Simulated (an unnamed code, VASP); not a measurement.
# Cross-check of Zn13Se14 (Se_Zn) between VASP and the unnamed code

Aim: how closely do two programs agree when they are given the same cell, functional and k mesh? The cell is taken from a series of runs on this material, whose earlier steps may have relaxed, scaled, displaced or heated it; both programs get it as it stands.

Main program and level: unnamed code; plane waves, with VASP 6.6.1 beside it; PBEsol.

## (1) The structure

The cell holds 54 atoms: 26 Zn and 28 Se. Its edges and angles: a = 12.017 Å, b = 12.017 Å, c = 12.017 Å, α = 60.0°, β = 60.0°, γ = 60.0°. It derives from ZnSe (ZnSe (F-43m)). Nearest the centre at fractional (0.333, 0.667, 0.667): Se44 at 1.57 Å, Se45 at 2.30 Å, Se35 at 2.35 Å, Se43 at 2.51 Å, Se41 at 3.60 Å, Zn23 at 3.73 Å, Zn15 at 3.74 Å, Zn11 at 3.85 Å. The cell carries charge −2.

As a file:

```cif
data_structure
_symmetry_space_group_name_H-M 'P 1'
_symmetry_Int_Tables_number 1
_cell_length_a 12.0170
_cell_length_b 12.0170
_cell_length_c 12.0170
_cell_angle_alpha 60.000
_cell_angle_beta 60.000
_cell_angle_gamma 60.000
_cell_volume 1227.09
loop_
_atom_site_label
_atom_site_type_symbol
_atom_site_fract_x
_atom_site_fract_y
_atom_site_fract_z
_atom_site_occupancy
Zn1 Zn 0.99827 0.00664 0.99721 1
Zn2 Zn 0.00168 0.00293 0.33270 1
Zn3 Zn 0.99608 0.99283 0.67517 1
Zn4 Zn 0.00276 0.33863 0.99676 1
Zn5 Zn 0.99809 0.33324 0.33814 1
Zn6 Zn 0.99647 0.33796 0.67007 1
Zn7 Zn 0.99887 0.68094 0.98813 1
Zn8 Zn 0.99762 0.67279 0.33364 1
Zn9 Zn 0.99886 0.67865 0.67076 1
Zn10 Zn 0.33641 0.00858 0.99156 1
Zn11 Zn 0.33100 0.98993 0.34864 1
Zn12 Zn 0.33571 0.99226 0.67418 1
Zn13 Zn 0.31156 0.33125 0.04702 1
Zn14 Zn 0.33089 0.33357 0.33786 1
Zn15 Zn 0.33449 0.35851 0.65925 1
Zn16 Zn 0.33274 0.68119 0.98538 1
Zn17 Zn 0.33787 0.67146 0.32468 1
Zn18 Zn 0.66264 0.00930 0.99245 1
Zn19 Zn 0.66398 0.00311 0.33259 1
Zn20 Zn 0.66216 0.00785 0.66751 1
Zn21 Zn 0.66303 0.33902 0.99653 1
Zn22 Zn 0.66791 0.33776 0.32787 1
Zn23 Zn 0.64681 0.35902 0.65996 1
Zn24 Zn 0.66598 0.67430 0.99341 1
Zn25 Zn 0.66682 0.67194 0.32501 1
Zn26 Zn 0.65065 0.67852 0.67036 1
Se27 Se 0.08333 0.08839 0.08113 1
Se28 Se 0.08174 0.08386 0.42072 1
Se29 Se 0.08101 0.08814 0.74837 1
Se30 Se 0.07092 0.42601 0.09049 1
Se31 Se 0.08033 0.42052 0.41848 1
Se32 Se 0.08273 0.42526 0.74735 1
Se33 Se 0.08016 0.75598 0.08293 1
Se34 Se 0.08479 0.75256 0.41588 1
Se35 Se 0.09384 0.75087 0.74622 1
Se36 Se 0.41265 0.07117 0.10196 1
Se37 Se 0.41385 0.08436 0.41984 1
Se38 Se 0.41264 0.09231 0.74151 1
Se39 Se 0.41290 0.42695 0.08990 1
Se40 Se 0.41844 0.41957 0.40779 1
Se41 Se 0.42956 0.30355 0.83578 1
Se42 Se 0.41582 0.75692 0.07523 1
Se43 Se 0.42080 0.74763 0.41121 1
Se44 Se 0.41633 0.52666 0.64107 1
Se45 Se 0.40737 0.75053 0.74307 1
Se46 Se 0.74629 0.08868 0.08088 1
Se47 Se 0.75015 0.08656 0.41326 1
Se48 Se 0.75040 0.09369 0.74226 1
Se49 Se 0.75049 0.42210 0.07677 1
Se50 Se 0.75342 0.41972 0.40910 1
Se51 Se 0.74443 0.42491 0.74704 1
Se52 Se 0.74949 0.75776 0.07570 1
Se53 Se 0.74735 0.75275 0.41524 1
Se54 Se 0.74797 0.75724 0.74403 1
```

## (2) VASP: single point, PBEsol

A single point takes one fixed geometry, so differences don't come from the geometry; what else differs is listed under the comparison.

Lines of VASP's logs that name or quote its potential files are left out.

Input file INCAR:

```
SYSTEM = Zn13Se14
PREC = Accurate
ENCUT = 400
EDIFF = 1E-06
NELM = 120
ISMEAR = -1
SIGMA = 0.01
LREAL = Auto
ALGO = Normal
GGA = PS
NELECT = 482
NBANDS = 280
LORBIT = 11
LWAVE = .FALSE.
LCHARG = .FALSE.
ISIF = 2
ISYM = 0
LASPH = .TRUE.
GGA_COMPAT = .FALSE.
EFERMI = MIDGAP
KPAR = 4
```

Input file POSCAR:

```
Zn13Se14
1.0
    0.0000000000      8.4973275000      8.4973275000
    8.4973275000      0.0000000000      8.4973275000
    8.4973275000      8.4973275000      0.0000000000
Zn Se
26 28
Direct
    0.9982732842      0.0066389110      0.9972100393
    0.0016816568      0.0029287378      0.3327024687
    0.9960781388      0.9928304203      0.6751679662
    0.0027611311      0.3386259767      0.9967581926
    0.9980949299      0.3332364749      0.3381368390
    0.9964676159      0.3379595661      0.6700708085
    0.9988690310      0.6809420098      0.9881331684
    0.9976245288      0.6727928703      0.3336390139
    0.9988572797      0.6786525917      0.6707630725
    0.3364088396      0.0085795008      0.9915596377
    0.3310024729      0.9899298107      0.3486387286
    0.3357124396      0.9922573252      0.6741811733
    0.3115594611      0.3312523489      0.0470191200
    0.3308887161      0.3335651503      0.3378631200
    0.3344938960      0.3585109021      0.6592460720
    0.3327402353      0.6811935319      0.9853795820
    0.3378679129      0.6714550073      0.3246833659
    0.6626358386      0.0093028415      0.9924549867
    0.6639758162      0.0031133589      0.3325923100
    0.6621584490      0.0078522256      0.6675124154
    0.6630303917      0.3390214551      0.9965264647
    0.6679065156      0.3377568733      0.3278652403
    0.6468091130      0.3590190574      0.6599589642
    0.6659778410      0.6743030473      0.9934133752
    0.6668217789      0.6719420674      0.3250149938
    0.6506457311      0.6785151189      0.6703603366
    0.0833300200      0.0883854302      0.0811310408
    0.0817358356      0.0838635959      0.4207175710
    0.0810140311      0.0881389239      0.7483655965
    0.0709192123      0.4260059708      0.0904874450
    0.0803284954      0.4205201043      0.4184761219
    0.0827256932      0.4252618954      0.7473465680
    0.0801578364      0.7559829258      0.0829281827
    0.0847861733      0.7525601440      0.4158836333
    0.0938414430      0.7508687226      0.7462174267
    0.4126459692      0.0711730115      0.1019592567
    0.4138495970      0.0843579321      0.4198411508
    0.4126379240      0.0923077707      0.7415117297
    0.4129011431      0.4269492452      0.0899024019
    0.4184417046      0.4195736620      0.4077880282
    0.4295618467      0.3035478318      0.8357772934
    0.4158223749      0.7569184533      0.0752286865
    0.4208048106      0.7476264059      0.4112101642
    0.4163274819      0.5266579668      0.6410681767
    0.4073724794      0.7505254734      0.7430682174
    0.7462927539      0.0886815995      0.0808800181
    0.7501463221      0.0865582627      0.4132575347
    0.7504006260      0.0936909161      0.7422643048
    0.7504927575      0.4220977316      0.0767716601
    0.7534239081      0.4197234582      0.4091010361
    0.7444273436      0.4249146573      0.7470373356
    0.7494941194      0.7577552112      0.0757023758
    0.7473519965      0.7527532283      0.4152396336
    0.7479718230      0.7572416045      0.7440253550
```

Input file KPOINTS:

```
Points of the shifted mesh
8
Reciprocal
 0.2500000000  0.2500000000  0.2500000000 1
 0.2500000000  0.2500000000  0.7500000000 1
 0.2500000000  0.7500000000  0.2500000000 1
 0.2500000000  0.7500000000  0.7500000000 1
 0.7500000000  0.2500000000  0.2500000000 1
 0.7500000000  0.2500000000  0.7500000000 1
 0.7500000000  0.7500000000  0.2500000000 1
 0.7500000000  0.7500000000  0.7500000000 1
```

PAW data sets: Zn and Se (PBE family, release 64).

On the command line:

```sh
> mpirun -np 8 vasp_std
```

Log:

```text
[banner, memory and clock lines left out]
running    8 mpi-ranks, on    1 nodes
[...]
|                                                                             |
|           W    W    AA    RRRRR   N    N  II  N    N   GGGG   !!!           |
|           W    W   A  A   R    R  NN   N  II  NN   N  G    G  !!!           |
|           W    W  A    A  R    R  N N  N  II  N N  N  G       !!!           |
|           W WW W  AAAAAA  RRRRR   N  N N  II  N  N N  G  GGG   !            |
|           WW  WW  A    A  R   R   N   NN  II  N   NN  G    G                |
|           W    W  A    A  R    R  N    N  II  N    N   GGGG   !!!           |
|                                                                             |
|     For optimal performance we recommend to set                             |
|       NCORE = 2 up to number-of-cores-per-socket                            |
|     NCORE specifies how many cores store one orbital (NPAR=cpu/NCORE).      |
|     This setting can greatly improve the performance of VASP for DFT.       |
[...]
DAV:   5    -0.185724697638E+03   -0.12323E+01   -0.12249E+01  5016   0.676E+00BRMIX: very serious problems
 the old and the new charge density differ
 old charge density:   480.00000 new  482.00000
BRMIX: very serious problems
 the old and the new charge density differ
 old charge density:   480.00000 new  482.00000
BRMIX: very serious problems
 the old and the new charge density differ
 old charge density:   480.00000 new  482.00000
BRMIX: very serious problems
 the old and the new charge density differ
 old charge density:   480.00000 new  482.00000
    0.254E+01
DAV:   6    -0.176807701662E+03    0.89170E+01   -0.22253E+01  6104   0.413E+01    0.194E+01
DAV:   7    -0.176952607293E+03   -0.14491E+00   -0.20734E+01  5064   0.764E+00    0.735E+00
DAV:   8    -0.176793300967E+03    0.15931E+00   -0.16097E+00  5648   0.910E+00    0.225E+00
DAV:   9    -0.176792970708E+03    0.33026E-03   -0.38087E-01  5568   0.508E+00    0.780E-01
[...]
DAV:  15    -0.176789623013E+03   -0.33174E-04   -0.22138E-04  4904   0.463E-02    0.164E-02
DAV:  16    -0.176789621391E+03    0.16224E-05   -0.45265E-05  5096   0.553E-02    0.128E-02
DAV:  17    -0.176789621387E+03    0.37180E-08   -0.77901E-06  5056   0.229E-02
   1 F= -.17678962E+03 E0= -.17678962E+03  d E =0.000000E+00
```

From OUTCAR (step 2):

```text
  Total       14.4241592     10.3763713     10.4384320      2.3824406     -2.3472785     -1.9939206
  in kB       18.8331959     13.5481195     13.6291504      3.1106819     -3.0647717     -2.6034029
  external PRESSURE =      15.3368219 kB  Pullay stress =       0.0000000 kB

 POSITION                                       TOTAL-FORCE (eV/Angst)
 -----------------------------------------------------------------------------------
      8.53003     16.95628      8.53907        -0.002352     -0.020791     -0.034901
      2.85197      2.84137      0.03918        -0.035728     -0.043776     -0.030481
     14.17353     14.20113     16.90041         0.006895     -0.047288      0.000296
     11.34720      8.49324      2.90088        -0.017426     -0.020450     -0.032838
      5.70488     11.35440     11.31276        -0.025116     -0.015222     -0.012043
      8.56556     14.16112     11.33906        -0.011511     -0.029697     -0.025079
     14.18268     16.88421     14.27390        -0.002074      0.009762     -0.081027
      8.55198     11.31218     14.19408        -0.025242     -0.026931     -0.026025
     11.46643     14.18731     14.25435        -0.033007     -0.056731     -0.055520
      8.49851     11.28418      2.93148         0.005050      0.004800     -0.022179
     11.37426      5.77513     11.22439         0.028209     -0.044260      0.012403
     14.16027      8.58140     11.28419        -0.015950     -0.049417     -0.015898
      3.21430      3.04696      5.46218         0.013704      0.067157     -0.103984
      5.70535      5.68260      5.64608        -0.045317     -0.048979     -0.029474
[...]
-----------------------------------------------------------------------------------
    total drift:                                0.009086      0.001449     -0.009845

  FREE ENERGIE OF THE ION-ELECTRON SYSTEM (eV)
  ---------------------------------------------------
  free  energy   TOTEN  =      -176.7896213873 eV

  energy  without entropy=     -176.7896213873  energy(sigma->0) =     -176.78962139

[... 2 further parts left out ...]
```

The run ends at a pressure of 1.53 GPa, with forces up to 0.47 eV/Å.

## (3) the unnamed code: single point, PBEsol

The unnamed code runs on its PAW soft_1 files.

The same cell, functional, mesh and smearing now go to the unnamed code.

Input file input.yaml:

```yaml
crystal:
  checkpoint: "../qm2.relax.run"
  host: checkpoint
total_charge: -2
basis:
  ecutwfc: 420
  xc_grid: 2
hamiltonian:
  xc: pbesol
  pseudopotentials: { kind: paw, paw: { folder: soft_1 }, xc_functional: pbe }
kpoints:
  mp_grid: { grid: [2, 2, 2], shift: [0.5, 0.5, 0.5] }
scf:
  occupations: { method: fermi_dirac, width: 0.01 }
  max_iter: 80
output:
  forces: true
  eigenvalues: true
  charged_corrections:
    epsilon: 7.48
    static_epsilon: 10.54
    defect_position: [0.333333, 0.666667, 0.666667]
checkpoint:
  write: "../qm2.pbesol.run"
  compress: false
  write_wavefunctions: false
  write_every: 100000
```

On the command line:

```sh
> dft run input.yaml --threads 32 --pin off --max-ram 56524MiB --backend cuda --events-out ev --progress --plain --runs-dir out --max-vram 78GiB
```

Log:

```text
crystal.checkpoint: the structure is that of <dir>, a `relax` run, at its step 16: its result, under r2scan at a charge of -2 e; 54 atoms read, 0 with a starting moment; this deck's functional is pbes [...]
Engine: dft, aarch64-unknown-linux-gnu
[...]
Pseudopotential: Zn, paw, valence charge 12, recommended cutoff 420 eV (normal), soft_1/Zn.paw
Pseudopotential: Se, paw, valence charge 16, recommended cutoff 420 eV (normal), soft_1/Se.paw
Functional definition: PBEsol
[...]
Crystal: 54 atoms, lattice volume = 1227.092 Å³
Basis set: ecut = 420 eV, 23973 PW (Γ), exchange–correlation on 162×162×162 points (8 copies of the dense FFT grid, shifted against one another)
Bands: 458, of which v1, the nominal top of the filled ones, is band 381 counted from 1 (380 counted from 0)
[...]
preconditioner: auto → Resta (q_TF=auto, 2.520 Å⁻¹)  ε∞=5.0  [insulator: Δε(μ)=0.392 eV  Ē_g=11.568 eV  σ=0.010 eV  W_gap=1.00  n_scr=330 (ndim 8)  ℏωp=23.3 eV  f_vac=0.056  D(μ)=0.00/eV (n_scr^D=0)   [...]
SCF iter   2: F=—  HF=-237201.453812 eV  |F-HF|=—  |Δ(HF+E_count)|=    8.13e0  Δρ=1.95e-2  dr2=3.54e0  ethr=3.10e-3  ⟨swp⟩=2.5  Hψ=2986  notcnv=0  defer=286
[...]
automatic band count: iteration 3 solves 441 bands in place of 458: the levels show a gap, and the empty bands left out lie too high to hold charge; the band table lists the bands solved (type scf.n_e [...]
[...]
SCF iter   8: F=—  HF=-237199.651163 eV  |F-HF|=—  |Δ(HF+E_count)|=   1.64e-3  Δρ=2.09e-4  dr2=3.38e-4  ethr=1.07e-7  ⟨swp⟩=2.0  Hψ=2590  notcnv=0  defer=218
[...]
SCF iter  11: F=—  HF=-237199.652195 eV  |F-HF|=—  |Δ(HF+E_count)|=   1.93e-6  Δρ=7.25e-6  dr2=5.07e-7  ethr=5.18e-10  ⟨swp⟩=3.0  Hψ=2695  notcnv=0  defer=218
[...]
SCF 1 converged in 13 iterations: F = -237199.652196 eV  dr2 = 4.25e-8
[...]
SCF converged after 13 iterations
[...]
```

It took 3.8 s on 1 × NVIDIA GB200 (shared by up to 2 runs) with 32 threads of Arm Neoverse V2, shared host; peak memory 1.4 GiB.

## (4) Differences

Known differences besides the potentials themselves: the cutoff is 420 eV in the unnamed code and 400 eV in VASP (PREC = Accurate, projectors in real space); the unnamed code makes its cores anew for this functional, VASP keeps those of its PBE data sets. Total energies have different zeros and are not compared.

Both answers:

```tsv
quantity	unnamed code	VASP	difference
gap on the k mesh (eV)	1.079	1.080	-0.001
```

Forces on 7 of the 54 atoms, those with the largest forces and the largest differences (eV/Å; atoms numbered as in POSCAR):

```tsv
atom	unnamed code x, y, z	VASP x, y, z
Zn13	0.004, 0.059, -0.095	0.014, 0.067, -0.104
Se35	-0.097, 0.059, 0.114	-0.117, 0.076, 0.129
Se36	0.136, 0.068, -0.025	0.138, 0.070, -0.031
Se38	0.113, 0.033, 0.105	0.120, 0.025, 0.117
Se40	0.090, 0.069, 0.029	0.093, 0.073, 0.028
Se41	-0.297, -0.279, 0.255	-0.307, -0.257, 0.236
Se44	0.121, 0.131, -0.196	0.143, 0.105, -0.172
```

The forces differ by 6.7 meV/Å r.m.s., which is 11.6 % of the r.m.s. force of 0.057 eV/Å (both taken over all components). A gap on the mesh is an upper bound, since the band edges may lie between its points. The cell carries a charge of -2 e against a uniform background, so its pressure also hangs on how the neutralising background is counted, and in a defect's cell a gap may be the spacing between its levels.

## (5) What came out

```yaml
r_m_s_force_difference_single_point_pbesol: 6.7 meV/Å
```

What this shows: The r.m.s. force difference is 6.7 meV/Å (single point, PBEsol), within the 12 meV/Å picked in this series as the mark of a large difference. The data sets hold unlike numbers of valence electrons (762 in the unnamed code and 482 in VASP), so part of the differences may come from the potentials. Such differences can come from data sets, numerical settings and the points named under the comparisons, not from the functional's error against experiment.

[Lines on the potential files, build, host, timing and source positions are cut from VASP's logs without a mark.]

[Logs are printed without paths, hosts, clocks, repeated set-up lines and the standing remarks that a program may print on its own settings, such as how far it seeks lower states.]

[Hosts, paths, dates, database ids (printed as entryN), source tags and the programs' standing remarks are cut or masked in the printed files.]

[VASP runs that did not converge can be left out without a line of their own.]
